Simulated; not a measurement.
Wanted: the native input for a run.

```
Task                : band structure
Functional          : PBEsol
Potentials or basis : all-electron PAW datasets made for the crystal
Cutoff              : 280 eV (chosen from the basis error)
k mesh              : 9 × 9 × 7
Occupations         : fermi-dirac, width 0.05 eV
Spin                : no spin polarisation
```

NbRh:

```
CELL_PARAMETERS angstrom
2.84200 0.00000 0.00000
0.00000 2.84200 0.00000
0.00000 0.00000 3.80900
ATOMIC_POSITIONS crystal
Rh 0.50000 0.50000 0.50000
Nb 0.00000 0.00000 0.00000
```

One way to write it, as run:

input.yaml

```yaml
crystal:
  lattice:
    - [2.842, 0.0, 0.0]
    - [0.0, 2.842, 0.0]
    - [0.0, 0.0, 3.809]
  atoms:
    - { symbol: Rh, position: [0.5, 0.5, 0.5] }
    - { symbol: Nb, position: [0.0, 0.0, 0.0] }
kpoints:
  mp_grid: { grid: [9, 9, 7] }
  band_path:
    path:
      - [0.0, 0.0, 0.0]
      - [0.0, 0.5, 0.0]
      - [0.5, 0.5, 0.0]
      - [0.0, 0.0, 0.0]
      - [0.0, 0.0, 0.5]
      - [0.0, 0.5, 0.5]
      - [0.5, 0.5, 0.5]
      - [0.0, 0.0, 0.5]
    npoints: 12
scf:
  occupations: { method: fermi_dirac, width: 0.05 }
hamiltonian:
  xc: pbesol
  pseudopotentials: { kind: all_electron, datasets: crystal }
output:
  forces: true
  stress: true
  eigenvalues: true
  elf: true
  volumetric_format: npy
```

Potentials or basis: all-electron PAW datasets made for the crystal.

Command:

```bash
$ dft run input.yaml --threads 1 --pin off --max-ram 3072MiB --backend cpu --events-out ev --progress --plain --runs-dir out
```

Results of the run:

```
Pressure                : -1.0 GPa
Band gap along the path : none (metal or under the smearing width)
```

Run time: 24 s on 1 thread of Arm Neoverse V2, with other jobs on the host, peak memory 0.64 GiB.
